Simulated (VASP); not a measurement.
Here is a VASP 6.6.1 calculation.

The input INCAR:

```
PREC = Accurate
ENCUT = 600
EDIFF = 1E-6
ISMEAR = 1
SIGMA = 0.15
LREAL = False
LASPH = True
NELM = 100
ALGO = Normal
ISIF = 3
LWAVE = False
LCHARG = False
GGA = PE
IBRION = 2
NSW = 50
EDIFFG = -0.01
```

The input KPOINTS:

```
Automatic mesh
0
Gamma
  7 7 7
```

The input POSCAR:

```
YbH3
1.0
    0.0000000000      2.6050000000      2.6050000000
    2.6050000000      0.0000000000      2.6050000000
    2.6050000000      2.6050000000      0.0000000000
Yb H
1 3
Direct
    0.0000000000      0.0000000000      0.0000000000
    0.7500000000      0.7500000000      0.7500000000
    0.2500000000      0.2500000000      0.2500000000
    0.5000000000      0.5000000000      0.5000000000
```

Potentials or basis: VASP PAW PBE potentials, release 64 (Yb, H).

Command:

```console
$ cat potpaw_PBE.64/Yb/POTCAR potpaw_PBE.64/H/POTCAR > POTCAR
$ mpirun -np 1 vasp_std > vasp.out
```

**Question.** Estimate the space group after relaxing (to 0.05 Å).

**Answer.** Fm-3m (No. 225).

**Question.** What does it give for the relaxed volume?

**Answer.** 8.23 Å³/atom.

**Question.** Estimate the band gap on the k mesh.

**Answer.** None (metal or under the smearing width).

**Question.** What does it give for the relaxed cell?

**Answer.** a = 3.597 Å, b = 3.597 Å, c = 3.597 Å, α = 60.00°, β = 60.00°, γ = 60.00°.

Final structure:
```xyz
4
Lattice="0.0000 2.5437 2.5437 2.5437 0.0000 2.5437 2.5437 2.5437 0.0000" Properties=species:S:1:pos:R:3 pbc="T T T"
Yb    0.0000    0.0000    0.0000
H     3.8155    3.8155    3.8155
H     1.2718    1.2718    1.2718
H     2.5437    2.5437    2.5437
```

Caveat: without U or exact exchange the f levels are misplaced, which can close gaps and shift moments and volumes. Spin polarisation is off, so any magnetic state and its effect on volume and gap are missing.

Timing: the PBE cell relaxation behind this (4 atoms in its input) took 58 s (wall time) on one MPI rank of Intel Xeon 6975P-C (Granite Rapids). The host was shared with other jobs, which can slow a run.
